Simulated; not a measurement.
The system is NiPt.

```
Pt Ni
1.0
     2.70994    0.00000    0.00000
     0.00000    2.70994    0.00000
     0.00000    0.00000    3.57832
Pt Ni
1 1
Direct
  0.00000 0.00000 0.00000
  0.50000 0.50000 0.50000
```

The cell comes from a database or a generator and needn't be the stable form of this composition.

| Quantity | Value |
| --- | --- |
| Program | unnamed code |
| Task | single point |
| Functional | PBE |
| Potentials or basis | all-electron LAPW, scalar-relativistic |
| Cutoff | 291 eV (chosen from the basis error) |
| Basis error allowed | 0.001 eV/atom |
| k mesh | 10 × 10 × 8 |
| Occupations | fermi-dirac, width 0.05 eV |
| Spin | collinear spin, ferromagnetic start |
| Starting moments | [0.0, 1.0] μB |

On this cell: pressure 4.8 GPa; largest force under 0.003 eV/Å; net moment 1.11 μB per cell; site moments Pt +0.37; Ni +0.77 μB; band gap on the k mesh none (metal or under the smearing width).

The same run follows on a disturbed copy (atoms moved at random, drawn with an rms of 0.05 Å):

```
Pt Ni
1.0
     2.70994    0.00000    0.00000
     0.00000    2.70994    0.00000
     0.00000    0.00000    3.57832
Pt Ni
1 1
Cartesian
  -0.0156 0.0313 0.0355
  1.3395 1.3297 1.8223
```

What does the disturbed cell give?

The energy (extrapolated to zero smearing) moves by +4.5 meV/atom; pressure 5.0 GPa; largest force 0.316 eV/Å; net moment 1.11 μB per cell; site moments Pt +0.38; Ni +0.77 μB; band gap on the k mesh none (metal or under the smearing width).

Forces on the atoms (eV/Å):
```
Pt   0.001 -0.315 -0.023
Ni  -0.001  0.315  0.023
```

Stress tensor (GPa, compression positive):
```
5.06 0.00 0.00
0.00 4.88 0.02
0.00 0.02 5.20
```

Timing: of two timed runs behind this (PBE single point; inputs of 2 atoms), the shorter took 68 s of wall time and the longer 5.3 min, on 2 threads of Intel Xeon Platinum 8259CL (Skylake/Cascade Lake). Launch command: `dft run input.yaml --threads 2 --pin off --max-ram 6144MiB --backend cpu --events-out ev --progress --plain --runs-dir out`. The hosts were shared, so the times are rough. The program was a development build.
